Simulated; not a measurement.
A plane-wave DFT run (scalar-relativistic PAW potentials unless the input names others): input and command.

```yaml
crystal:
  lattice:
    - [-1.6104010325, 1.6104010325, 1.6104010325]
    - [1.6104010325, -1.6104010325, 1.6104010325]
    - [1.6104010325, 1.6104010325, -1.6104010325]
  atoms:
    - { symbol: Li, position: [0.0, 0.0, 0.0] }
basis:
  ecutwfc: 420
kpoints:
  mp_grid: { grid: [0, 18, 18] }
hamiltonian:
  xc: pbe
  dispersion: d3bj
scf:
  occupations: { method: gaussian, width: 0.1 }
  max_iter: 100
output:
  forces: true
  eigenvalues: true
  stress: true
```

```bash
dft run input.yaml --threads 1 --pin off --max-ram 2560MiB --backend cpu --events-out ev --progress --plain --runs-dir out
```

Question: What will the program do with this input?

Answer: The program refuses it, because of a mesh with a zero (kpoints.mp_grid.grid: [18, 18, 18] → [0, 18, 18]). With the sound run's settings it is accepted.

Abridged log:
```
Error: invalid value for `kpoints.mp_grid.grid`: each dimension must be in 1..=255
```